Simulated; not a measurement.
The cell is the one relaxed in the Materials Project (mp-11546), not relaxed further here; entries there can be hypothetical. The listed cell was then made from it by scaling, straining or moving an atom.

An input for TiPd: DFT, LDA, all-electron LAPW, scalar-relativistic.

Command: `dft run input.yaml --threads 1 --pin off --max-ram 2048MiB --backend cpu --events-out ev --progress --plain --runs-dir out` The run took 27 s on 1 thread of Arm Neoverse V1, with other jobs on the host, peak memory 0.45 GiB.

```yaml
crystal:
  lattice:
    - [3.1328785223, 0.0, 0.0]
    - [0.0, 3.1328785223, 0.0]
    - [0.0, 0.0, 3.1328785223]
  atoms:
    - { symbol: Ti, position: [0.5, 0.5, 0.5] }
    - { symbol: Pd, position: [0.0, 0.0, 0.0] }
kpoints:
  mp_grid: { grid: [13, 13, 13] }
scf:
  occupations: { method: fermi_dirac, width: 0.05 }
hamiltonian:
  xc: lda
  pseudopotentials: { kind: all_electron, lapw: { basis_error: 0.0005 } }
output:
  forces: true
  stress: true
  eigenvalues: true
```

Set-up and iterations as logged by the program (the results part is left out, to be predicted):

```
LAPW: plane waves up to 8.579 Å⁻¹, error target 5.0e-4 eV per atom; small_component_spin mean_spin; Ti in spheres of 1.325 Å, 12 of its electrons in bands, Dirac shells []; Pd in spheres of 1.388 Å, 28 of its electrons in bands, Dirac shells []
Engine: dft
Pseudopotentials: kind: all_electron
Pseudopotential: Ti, LAPW, valence charge 12, Koelling and Harmon's equation, gaussian nucleus
Pseudopotential: Pd, LAPW, valence charge 28, Koelling and Harmon's equation, gaussian nucleus
Functional definition: SPW92
  exchange = slater_x
  correlation = pw_c
Crystal: 2 atoms, lattice volume = 30.749 Å³
Basis set: ecut = 280.3972987905192 eV, 341 PW (Γ), exchange–correlation at level 2
Bands: 24, of which v1, the nominal top of the filled ones, is band 20 counted from 1 (19 counted from 0)
Symmetry: 48 space group operations
Space group: Pm-3m (ITA 221), of the structure as read, at distance tolerance 3.1e-5 Å
k-points: 84 of 2197
Non-local potential: Ti, projectors of the file, none
Non-local potential: Pd, projectors of the file, none
Initial density: superposition of atomic densities (chi_scale 0.1, normalization cell, long waves kept (reshape's long-wave potential 0.00 eV rms))
Initial wavefunctions: plane waves of lowest kinetic energy (no species holds an atomic orbital)
Functional: x = slater, c = lda
iter 1 solved again at ethr=4.58e-2 eV; its pass at ethr=1.00e-1 eV (dr2=1.83e1 eV) is discarded
SCF iter   1: F=—  HF=-160368.559512 eV  |F-HF|=—  |Δ(HF+E_count)|=         —  Δρ=1.84e-1  dr2=1.83e1  ethr=4.58e-2  ⟨swp⟩=2.0  Hψ=13156  notcnv=0
SCF iter   2: F=—  HF=-160384.812796 eV  |F-HF|=—  |Δ(HF+E_count)|=    1.63e1  Δρ=1.57e-1  dr2=1.31e1  ethr=4.58e-2  ⟨swp⟩=3.0  Hψ=6147  notcnv=0
SCF iter   3: F=—  HF=-160367.729448 eV  |F-HF|=—  |Δ(HF+E_count)|=    1.71e1  Δρ=9.44e-2  dr2=4.85e0  ethr=3.27e-2  ⟨swp⟩=2.1  Hψ=5969  notcnv=0
iter 4 solved again at ethr=3.77e-4 eV; its pass at ethr=1.21e-2 eV (dr2=1.51e-1 eV) is discarded
SCF iter   4: F=—  HF=-160363.780797 eV  |F-HF|=—  |Δ(HF+E_count)|=    3.95e0  Δρ=1.64e-2  dr2=1.51e-1  ethr=3.77e-4  ⟨swp⟩=2.0  Hψ=10468  notcnv=0
SCF iter   5: F=—  HF=-160363.618842 eV  |F-HF|=—  |Δ(HF+E_count)|=         —  Δρ=8.63e-3  dr2=3.57e-2  ethr=3.77e-4  ⟨swp⟩=2.2  Hψ=6371  notcnv=0
the basis was enlarged: its passes take 179.2 KiB over the memory plan, 1 of 1 planned eigensolver slots
SCF iter   6: F=—  HF=-160363.610804 eV  |F-HF|=—  |Δ(HF+E_count)|=   8.04e-3  Δρ=4.21e-3  dr2=9.92e-3  ethr=8.93e-5  ⟨swp⟩=2.0  Hψ=6118  notcnv=0
SCF iter   7: F=—  HF=-160363.609548 eV  |F-HF|=—  |Δ(HF+E_count)|=   1.26e-3  Δρ=2.92e-3  dr2=4.90e-3  ethr=2.48e-5  ⟨swp⟩=2.0  Hψ=6124  notcnv=0
SCF iter   8: F=—  HF=-160363.608313 eV  |F-HF|=—  |Δ(HF+E_count)|=   1.24e-3  Δρ=7.74e-4  dr2=3.64e-4  ethr=1.22e-5  ⟨swp⟩=2.0  Hψ=6019  notcnv=0
SCF iter   9: F=—  HF=-160363.608293 eV  |F-HF|=—  |Δ(HF+E_count)|=   1.92e-5  Δρ=6.55e-4  dr2=2.57e-4  ethr=9.10e-7  ⟨swp⟩=2.0  Hψ=6124  notcnv=0
SCF iter  10: F=—  HF=-160363.608215 eV  |F-HF|=—  |Δ(HF+E_count)|=   7.82e-5  Δρ=1.02e-4  dr2=4.19e-6  ethr=6.43e-7  ⟨swp⟩=2.0  Hψ=6123  notcnv=0
SCF iter  11: F=—  HF=-160363.608214 eV  |F-HF|=—  |Δ(HF+E_count)|=   1.44e-6  Δρ=3.04e-5  dr2=3.54e-7  ethr=1.05e-8  ⟨swp⟩=2.0  Hψ=6125  notcnv=0
SCF iter  12: F=-160363.608214 eV  HF=-160363.608214 eV  |F-HF|=9.90e-8  |Δ(HF+E_count)|=   4.52e-8  Δρ=1.01e-5  dr2=5.46e-8  ethr=8.84e-10  ⟨swp⟩=2.0  Hψ=6123  notcnv=0
```

Spin polarisation is left out, and whether a magnetic state lies lower isn't shown here.

What pressure will this run report?

-5.06 GPa (positive in compression).
